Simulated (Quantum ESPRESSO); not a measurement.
Set up this calculation in Quantum ESPRESSO 7.5, as the native input.

```
Task                       : work function
Functional                 : PBE
Potentials or basis        : PseudoDojo 0.4.1 SR PBE standard
Cutoff                     : 1116 eV
Density cutoff             : 4463 eV
k mesh                     : 5 × 5 × 1
Occupations                : methfessel-paxton, width 0.1 eV
Spin                       : no spin polarisation
Boundary across the vacuum : none
Mixing mode                : local-TF
Mixing beta                : 0.3
Most SCF iterations        : 150
SCF threshold              : 7e-09 Ry
```

The system is Ag3Au4, a slab with vacuum.

```
Au Ag
1.0
     2.91518    0.00000    0.00000
    -1.45759    2.52462    0.00000
     0.00000    0.00000   29.19192
Au Ag
4 3
Cartesian
  0.0000 1.6831 7.5000
  0.0000 0.0000 12.2306
  1.4576 0.8415 16.9613
  0.0000 1.6831 21.6919
  1.4576 0.8415 9.8653
  0.0000 1.6831 14.5960
  0.0000 0.0000 19.3266
```

The input as run:

pw.in

```
&CONTROL
  calculation = 'scf'
  prefix = 'pwscf'
  outdir = './tmp'
  pseudo_dir = './pseudo'
  tprnfor = .true.
  disk_io = 'low'
/
&SYSTEM
  ibrav = 0
  celldm(1) = 8
  nat = 7
  ntyp = 2
  ecutwfc = 82
  nbnd = 84
  occupations = 'smearing'
  smearing = 'mp'
  degauss = 0.00734986
/
&ELECTRONS
  conv_thr = 7d-09
  electron_maxstep = 150
  mixing_beta = 0.3
  mixing_mode = 'local-TF'
/
ATOMIC_SPECIES
Au   196.9666 Au.upf
Ag   107.8682 Ag.upf
CELL_PARAMETERS alat
  0.6886104678464  -0.0000000000000   0.0000000000000
 -0.3443052339259   0.5963541584684   0.0000000000000
  0.0000000000000   0.0000000000000   6.8955924956326
ATOMIC_POSITIONS crystal
Au     0.3333333333    0.6666666667    0.2569203796
Ag     0.6666666667    0.3333333333    0.3379469198
Au     0.0000000000    0.0000000000    0.4189734599
Ag     0.3333333334    0.6666666667    0.5000000000
Au     0.6666666667    0.3333333333    0.5810265401
Ag     0.0000000000    0.0000000000    0.6620530802
Au     0.3333333334    0.6666666667    0.7430796204
K_POINTS automatic
5 5 1 0 0 0
```

pp_density.in

```
&INPUTPP
  prefix = 'pwscf'
  outdir = './tmp'
  filplot = 'density.dat'
  plot_num = 0
/
&PLOT
  nfile = 1
  filepp(1) = 'density.dat'
  iflag = 3
  output_format = 6
  fileout = 'density.cube'
/
```

pp_potential.in

```
&INPUTPP
  prefix = 'pwscf'
  outdir = './tmp'
  filplot = 'potential.dat'
  plot_num = 11
/
&PLOT
  nfile = 1
  filepp(1) = 'potential.dat'
  iflag = 3
  output_format = 6
  fileout = 'potential.cube'
/
```

pp_elf.in

```
&INPUTPP
  prefix = 'pwscf'
  outdir = './tmp'
  filplot = 'elf.dat'
  plot_num = 8
/
&PLOT
  nfile = 1
  filepp(1) = 'elf.dat'
  iflag = 3
  output_format = 6
  fileout = 'elf.cube'
/
```

Potentials or basis: PseudoDojo 0.4.1 SR PBE standard.

The run is started by

```sh
$ OMP_NUM_THREADS=1 mpirun -n 2 pw.x -in pw.in > pw.out
$ OMP_NUM_THREADS=1 mpirun -n 1 pp.x -in pp_density.in > pp_density.out
$ OMP_NUM_THREADS=1 mpirun -n 1 pp.x -in pp_potential.in > pp_potential.out
$ OMP_NUM_THREADS=1 mpirun -n 1 pp.x -in pp_elf.in > pp_elf.out
```

It gave:

The largest force is 0.261 eV/Å, the band gap on the k mesh is none (metal or under the smearing width) and the work function of the upper face is 5.32 eV. The work function of the lower face is 5.32 eV.

Caveat: the k mesh is coarse (spacing up to 0.50 Å⁻¹), so the values aren't converged.

Wall time 2.6 min on 2 MPI ranks on Arm Neoverse V2 (shared host), peak memory 0.48 GiB a rank.
